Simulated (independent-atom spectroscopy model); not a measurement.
YbNi₂P₂: X-ray fluorescence

Material: YbNi₂P₂, density 8.541 g/cm³ (from a cell in the Crystallography Open Database). Calculated with the Sherman equation for a thick sample under monochromatic light: primary fluorescence only, ideal detector. Only a fixed set of main lines is modelled (Kα, Kβ; from Sc Lℓ, Lη, Lα, Lβ1-4,6,15, Lγ1-3; from Gd Mα and Mβ, which are rough), and Siegbahn partners within 80 eV are merged at their weighted mean. Lines under 1 keV or 0.3 % are left out.

Conditions: 59.54 keV photons, incidence 45°, take-off 45° from the surface.

```
energy (keV)  assignment  relative intensity  depth (μm)
       1.522    Yb Mα1,2                0.70        0.39
       6.545       Yb Lℓ                 1.9         4.8
       7.411    Yb Lα1,2                58.9         6.6
       7.472    Ni Kα1,2               100.0         6.8
       7.580       Yb Lη                 1.1         7.0
       8.265    Ni Kβ1,3                17.5         8.7
       8.313      Yb Lβ4                20.8         8.9
       8.402      Yb Lβ1                26.1         4.5
       8.456      Yb Lβ6                0.42         4.6
       8.537      Yb Lβ3                14.5         4.7
       8.757   Yb Lβ2,15                 7.6         5.0
       9.780      Yb Lγ1                 4.4         4.3
      10.121    Yb Lγ2,3                 5.1         3.8
```

The depth is the 1/e sampling depth of each line in this geometry.

**Question.** How do the shares of the listed intensity compare with the atomic fractions?

**Answer.** Yb: 54.6 % of the intensity, 20.0 % of the atoms; Ni: 45.4 % of the intensity, 40.0 % of the atoms. Excitation, fluorescence yield and absorption in the matrix differ from line to line. No peak is listed for P (not excited, outside the range or under the cut).
